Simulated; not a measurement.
Runs of the program on TlSbTe2. Symmetry: R-3m, No. 166, trigonal system. Conventional cell: a = 4.425 Å, b = 4.425 Å, c = 23.303 Å, α = 90.00°, β = 90.00°, γ = 120.00°. Tl (site symmetry -3m) is surrounded by 6 Te at 3.31 Å. Te (site symmetry 3m) has 3 Sb at 3.11 Å and 3 Tl at 3.31 Å as nearest neighbours. Sb (site symmetry -3m) has 6 Te at 3.11 Å as nearest neighbours.

| task | level | spin | k mesh | smearing | screening (1/Å) | share of exact exchange | gap on the mesh (eV) | pressure (GPa) | largest force (eV/Å) |
| --- | --- | --- | --- | --- | --- | --- | --- | --- | --- |
| single point | RPBE | off | 7 × 7 × 7 | gaussian 0.05 eV | - | - | (a) | 2.9 | 0.33 |
| single point | HSE06 form with a typed share of exact exchange | off | 4 × 4 × 4 | fermi-dirac 0.05 eV | 0.2 | 0.25 | 0.23 | 0.1 | 0.55 |
| single point | HSE06 form with a typed share of exact exchange | off | 4 × 4 × 4 | fermi-dirac 0.05 eV | 0.15 | 0.25 | 0.29 | 0.1 | 0.57 |
| single point | HSE06 form with a typed share of exact exchange | off | 4 × 4 × 4 | fermi-dirac 0.05 eV | 0.4 | 0.25 | 0.11 | 0.4 | 0.48 |
| single point | HSE06 form with a typed share of exact exchange | off | 4 × 4 × 4 | fermi-dirac 0.05 eV | 0.3 | 0.25 | 0.16 | 0.2 | 0.51 |
| single point | HSE06 form with a typed share of exact exchange | off | 4 × 4 × 4 | fermi-dirac 0.05 eV | 0.6 | 0.25 | 0.06 | 0.7 | (b) |
| single point | HSE06 form with a typed share of exact exchange | off | 4 × 4 × 4 | fermi-dirac 0.05 eV | 0.1 | 0.25 | 0.38 | 0.0 | 0.58 |

Alike in all rows: potentials or basis built-in PAW; cell as given; cutoff (eV) 420.

Question: Estimate the missing entries.

Answer: (a) 0.05; (b) 0.43.

Caveats: spin-orbit coupling is left out, which as a rule narrows the gap of such compounds by several tenths of an eV; the PAW data sets come from PBE, with cores solved anew for the run's functional, which leaves a small shift of forces and pressure; the thresholds are loose for stress (some runs); odd divisions of the mesh miss points on the zone boundary, where band edges often lie, so the gap on the mesh can be too wide (some runs).

A k mesh can miss the band edges, and the runs leave out spin-orbit coupling on Sb, Te, Tl.

Cost: 7 timed runs behind this (inputs of 4 atoms) took 5.6 to 91 s of wall time each (median 76 s), on 2 threads of various AMD EPYC and Intel Xeon processors. Of these: RPBE single point, 5.6 s. Launch command: `dft run input.yaml --threads 2 --pin off --max-ram 5632MiB --backend cpu --events-out ev --progress --plain --runs-dir out`. The hosts were shared with other jobs. The program was a development build.
